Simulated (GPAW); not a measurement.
AgO:

```
CELL_PARAMETERS angstrom
0.00000 2.40800 2.40800
2.40800 0.00000 2.40800
2.40800 2.40800 0.00000
ATOMIC_POSITIONS crystal
Ag 0.00000 0.00000 0.00000
O 0.75000 0.75000 0.75000
```

| Property | Result |
| --- | --- |
| Program | GPAW 26.7.0 |
| Task | single point |
| Functional | PBE |
| Potentials or basis | GPAW PAW data sets (gpaw-data 1.2.1) |
| Cutoff | 800 eV |
| Basis | pw |
| k mesh | 10 × 10 × 10 |
| Occupations | fermi-dirac, width 0.05 eV |
| Spin | no spin polarisation |

On this cell: pressure 18.2 GPa; largest force zero by symmetry; band gap on the k mesh none (metal or under the smearing width).

The same run follows on a disturbed copy (atoms moved at random, drawn with an rms of 0.05 Å):

```xyz
2
Lattice="0.0000 2.4080 2.4080 2.4080 0.0000 2.4080 2.4080 2.4080 0.0000" Properties=species:S:1:pos:R:3 pbc="T T T"
Ag   -0.0597    0.0069    0.0085
O     3.5946    3.6051    3.5932
```

**Question.** What does the disturbed cell give?

**Answer.** The energy (extrapolated to zero smearing) moves by +2.9 meV/atom; pressure 18.3 GPa; largest force 0.275 eV/Å; band gap on the k mesh none (metal or under the smearing width).

Forces on the atoms (eV/Å):
```
Ag   0.197 -0.121 -0.148
O   -0.197  0.121  0.148
```

Stress tensor (GPa, compression positive):
```
18.30 -1.64 -1.10
-1.64 18.37  2.37
-1.10  2.37 18.34
```

Caveats: an odd number of electrons without spin polarisation forces a metal; a magnetic or distorted state may lie lower; so large a pressure means that the cell lies far from this level's equilibrium, or that cutoff or potentials fall short (some runs).

Run times: of two timed runs behind this (PBE single point; inputs of 2 atoms), the shorter needed 28 s of wall time and the longer 5.6 min, on one thread of Arm Neoverse V1 or Intel Xeon 6975P-C (Granite Rapids). The hosts were shared with other jobs.
